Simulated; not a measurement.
# GdS (Fm-3m): spiral at q = 0

Computed with DFT, PBE, all-electron LAPW, scalar-relativistic.

Command: `dft run input.yaml --threads 2 --pin off --max-ram 5120MiB --backend cpu --events-out ev --progress --plain --runs-dir out`

```yaml
crystal:
  lattice:
    - [0.0, 2.7955983963, 2.7955983963]
    - [2.7955983963, 0.0, 2.7955983963]
    - [2.7955983963, 2.7955983963, 0.0]
  atoms:
    - { symbol: Gd, position: [0.0, 0.0, 0.0], spin: 6.8, spin_axis: [1.0, 0.0, 0.0] }
    - { symbol: S, position: [0.5, 0.5, 0.5] }
magnetization:
  noncollinear: true
  spin_spiral: { q: [0.0, 0.0, 0.0] }
kpoints:
  mp_grid: { grid: [12, 12, 12] }
scf:
  occupations: { method: fermi_dirac, width: 0.05 }
hamiltonian:
  xc: pbe
  pseudopotentials: { kind: all_electron, lapw: { basis_error: 0.001 } }
output:
  eigenvalues: false
```

Log:

```
settings of this run that can trade accuracy for cost: output.eigenvalues: false. Do not mix this run's numbers with those of runs without the same settings; the input reference describes each key
LAPW: plane waves up to 7.379 Å⁻¹, error target 1.0e-3 eV per atom; small_component_spin mean_spin; S in spheres of 1.198 Å, 14 of its electrons in bands, Dirac shells []; Gd in spheres of 1.598 Å, 34 of its electrons in bands, Dirac shells [] (how accurate: hamiltonian.pseudopotentials.lapw.basis_error, Limitations)
band count auto-derived: 62 (N_el = 48.0; filled up to band 48; 58 by the electrons, moments and atoms)
Engine: dft
Pseudopotentials: kind: all_electron
Pseudopotential: Gd, LAPW, valence charge 34, lapw/all_electron/scalar/gaussian/Gd, Koelling and Harmon's equation, gaussian nucleus
Pseudopotential: S, LAPW, valence charge 14, lapw/all_electron/scalar/gaussian/S, Koelling and Harmon's equation, gaussian nucleus
Functional definition: PBE
  parameter kappa = 0.804
  parameter beta = 0.06672455060314922
  exchange = pbe_x(kappa = kappa, mu = beta*pi^2/3)
  correlation = pbe_c(beta = beta)
Crystal: 2 atoms, lattice volume = 43.697 Å³
Basis set: ecut = 207.43819125437759 eV, 307 PW (Γ), exchange–correlation at level 2
Bands: 62, of which v1, the nominal top of the filled ones, is band 48 counted from 1 (47 counted from 0)
Symmetry: 48 space group operations
k-points: 72 of 1728
Spin spiral: q = (0, 0, 0) of the reciprocal vectors; moments are told in the frame that turns with it, a site's in that at the site
Non-local potential: Gd, projectors of the file, none
Non-local potential: S, projectors of the file, none
Initial density: superposition of atomic densities (chi_scale 0.1, normalization cell, long waves kept (reshape's long-wave potential 0.00 eV rms))
Starting moments: Σ|m| = 6.8 μB on 1 of 2 sites
Initial wavefunctions: plane waves of lowest kinetic energy (no species holds an atomic orbital)
Functional: x = pbe(κ = 0.804, μ = 0.2195149727645171), c = pbe(β = 0.06672455060314922)
iter 1 solved again at ethr=8.42e-4 eV; its pass at ethr=1.00e-1 eV (dr2=4.04e-1 eV) is discarded
SCF iter   1: F=—  HF=-317560.494690 eV  |F-HF|=—  |Δ(HF+E_count)|=         —  Δρ=2.29e-2  dr2=4.04e-1  dr2_m=1.28e-2  ethr=8.42e-4  |M|=6.42e0 ∫|m|=6.51e0 μB  β_m=0.30  ⟨swp⟩=2.2  Hψ=27720  notcnv=0
preconditioner: auto → Kerker (q_TF=auto, 2.771 Å⁻¹)  [metal: Δε(μ)=0.002 eV  Ē_g=11.756 eV  σ=0.050 eV  W_gap=0.01  n_scr=14 (ndim 8)  ℏωp=26.3 eV  f_vac=0.000  D(μ)=5.40/eV (n_scr^D=64)]
spin=Noncollinear: Kerker preconditioning applied to the charge; magnetization (m_x, m_y, m_z) channels mix plain (no charge-response kernel on spin).
SCF iter   2: F=—  HF=-317560.541981 eV  |F-HF|=—  |Δ(HF+E_count)|=   4.73e-2  Δρ=2.56e-2  dr2=5.92e-1  dr2_m=1.14e-2  ethr=8.42e-4  |M|=6.99e0 ∫|m|=7.03e0 μB  β_m=1.00  ⟨swp⟩=3.0  Hψ=14762  notcnv=0
SCF iter   3: F=—  HF=-317560.207813 eV  |F-HF|=—  |Δ(HF+E_count)|=   3.34e-1  Δρ=1.93e-2  dr2=3.38e-1  dr2_m=1.90e-4  ethr=8.42e-4  |M|=6.94e0 ∫|m|=7.00e0 μB  β_m=0.30  ⟨swp⟩=2.0  Hψ=13540  notcnv=0
SCF iter   4: F=—  HF=-317560.283644 eV  |F-HF|=—  |Δ(HF+E_count)|=   7.58e-2  Δρ=1.62e-2  dr2=5.03e-2  dr2_m=2.62e-2  ethr=7.04e-4  |M|=6.47e0 ∫|m|=6.58e0 μB  β_m=0.30  ⟨swp⟩=2.1  Hψ=13542  notcnv=0
[...]
the basis was enlarged: its passes take 36.2 MiB over the memory plan, 2 of 2 planned eigensolver slots
[...]
SCF iter  11: F=—  HF=-317560.133107 eV  |F-HF|=—  |Δ(HF+E_count)|=   5.49e-4  Δρ=3.27e-4  dr2=1.66e-5  dr2_m=1.07e-5  ethr=2.36e-7  |M|=6.80e0 ∫|m|=6.88e0 μB  β_m=0.67  ⟨swp⟩=3.0  Hψ=13984  notcnv=0
SCF iter  12: F=—  HF=-317560.133108 eV  |F-HF|=—  |Δ(HF+E_count)|=   1.36e-6  Δρ=1.11e-4  dr2=1.02e-5  dr2_m=7.31e-7  ethr=3.45e-8  |M|=6.80e0 ∫|m|=6.88e0 μB  β_m=0.74  ⟨swp⟩=3.0  Hψ=14299  notcnv=0
SCF iter  13: F=—  HF=-317560.133112 eV  |F-HF|=—  |Δ(HF+E_count)|=   3.65e-6  Δρ=7.39e-5  dr2=4.60e-6  dr2_m=1.69e-7  ethr=2.13e-8  |M|=6.80e0 ∫|m|=6.88e0 μB  β_m=0.85  ⟨swp⟩=2.8  Hψ=13692  notcnv=0
SCF iter  14: F=—  HF=-317560.133113 eV  |F-HF|=—  |Δ(HF+E_count)|=   9.05e-7  Δρ=3.01e-5  dr2=8.23e-7  dr2_m=6.98e-9  ethr=9.57e-9  |M|=6.80e0 ∫|m|=6.88e0 μB  β_m=0.93  ⟨swp⟩=3.0  Hψ=13907  notcnv=0
iter 15 solved again at ethr=1.36e-10 eV; its pass at ethr=1.72e-9 eV (dr2=6.54e-8 eV) is discarded
SCF iter  15: F=—  HF=-317560.133113 eV  |F-HF|=—  |Δ(HF+E_count)|=   2.49e-8  Δρ=8.89e-6  dr2=6.54e-8  dr2_m=5.52e-9  ethr=1.36e-10  |M|=6.80e0 ∫|m|=6.88e0 μB  β_m=0.95  ⟨swp⟩=2.0  Hψ=22779  notcnv=0
SCF iter  16: F=-317560.133113 eV  HF=-317560.133113 eV  |F-HF|=2.06e-8  |Δ(HF+E_count)|=   7.97e-9  Δρ=3.26e-6  dr2=9.70e-9  dr2_m=1.04e-9  ethr=1.36e-10  |M|=6.80e0 ∫|m|=6.88e0 μB  ⟨swp⟩=2.6  Hψ=13667  notcnv=0
SCF 1 converged in 16 iterations: F = -317560.133113 eV  dr2 = 9.70e-9
WARN: this state was not checked for a lower one beside it: the run's test of it (scf.lower_state_search) could not run behind this SCF: none is made under non-collinear spin (noncollinear)
SCF converged after 16 iterations
Magnetization: |M| = 6.7989 μB,  M = (+6.7989, +0.0000, +0.0000) μB
Absolute magnetization: 6.8782 μB (∫|m|)
  site 0: m = (+6.8243, +0.0000, +0.0000) μB, |m| = 6.8243 μB  (R = 1.60 Å)
  site 1: m = (-0.0294, -0.0000, +0.0000) μB, |m| = 0.0294 μB  (R = 1.20 Å)
Free energy (F): -317560.133113 eV
Harris-Foulkes:  -317560.133113 eV  (|F-HF|=2.06e-8)
Internal energy: -317560.118220 eV  (E = F + TS)
E sigma→0 (E₀):  -317560.125666 eV
Entropy (-TS):   -0.014893 eV (-7.447 meV/atom)
Fermi energy:    15.545560 eV
--- Per-component energies (eV) ---
  E_band       = -3899.982755
  E_kinetic    = 344285.924234
  E_xc         = -7506.192341
  E_electrostatic = -654339.850114  (all electrons and nuclei)
  E_smearing   = -0.014893  (= −TS)
  E_closure    = 0.000000  (closes the sum)
  E_atoms      = -317537.761254  (free atoms, spherical and without spin; not in F)
  Σ components = -317560.133113   (vs F -317560.133113, Δ=0.00e0)
  Basis errors (estimates in eV, not in F): energy 3.9e-4 per atom: plane waves 3.2e-4 (1.8e-4 summed), levels above the bands 1.4e-13, relativity 8.7e-8, radial functions 6.6e-5, core shells 1.2e-7; eigenvalues (radial functions only) 2.5e-6; not estimated: angular momenta, meshes, grids; target (lapw.basis_error) 1.0e-3; muffin-tin radii S 1.198 Å, Gd 1.598 Å
settings of this run that can trade accuracy for cost: output.eigenvalues: false. Do not mix this run's numbers with those of runs without the same settings; the input reference describes each key
```

Site moments (μB): Gd1 6.82, S2 -0.03. Cell moment 6.80 μB in the turning frame.

Without U a semilocal functional puts the f levels too near the Fermi level, which can change moments and the order of magnetic states; site and cell moments are spin moments. Spin–orbit coupling is left out although heavy atoms are present. In at least one run the program's final test of stability wasn't made or came to no verdict. With open f shells a run can end in a state that isn't the lowest. The magnetic state is the one that this cell and start allow. It needn't be the compound's measured order, which may need a larger cell or be absent.

It took 2.3 min on 2 threads of Intel(R) Xeon(R) Platinum 8259CL CPU @ 2.50GHz (Skylake/Cascade Lake), on a shared host, peak memory 0.88 GiB.
